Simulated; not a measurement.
MnAu:

```
Au Mn
1.0
     3.20776    0.00000    0.00000
     0.00000    3.20776    0.00000
     0.00000    0.00000    3.20776
Au Mn
1 1
Direct
  0.00000 0.00000 0.00000
  0.50000 0.50000 0.50000
```

The cell comes from a database or a generator and needn't be the stable form of this composition.

Base run:

```yaml
Program: an electronic-structure code
Functional: PBEsol
Potentials_or_basis: built-in PAW
Cutoff: "420 eV (not typed: the program's choice for these potentials)"
k_mesh: 8 × 8 × 8
Occupations: fermi-dirac, width 0.05 eV
Spin: collinear spin, ferromagnetic start
Starting_moments: "[0.0, 5.5] μB"
```

Its results: band gap on the k mesh none (metal or under the smearing width); pressure -6.1 GPa.

After a change of settings the same cell gave: band gap on the k mesh none (metal or under the smearing width); pressure -24.5 GPa. Which change was it?
A. spin from collinear spin, ferromagnetic start to no spin polarisation
B. spin from collinear spin, ferromagnetic start to collinear spin, random start; moments at the start from [0.0, 5.5] to [0.0, 3.63]
C. moments at the start from [0.0, 5.5] to [0.0, 4.0]

A.

Caveats: the PAW data sets come from PBE, with cores solved anew for the run's functional, which leaves a small shift of forces and pressure.

Run times: 4 timed runs behind this (PBEsol single point; inputs of 2 atoms) needed 1.2 to 3.9 s of wall time each, on 2 threads of Arm Neoverse V1. Launch command: `dft run input.yaml --threads 2 --pin off --max-ram 5632MiB --backend cpu --events-out ev --progress --plain --runs-dir out`. The hosts were shared, so the times are rough. The program was a development build.
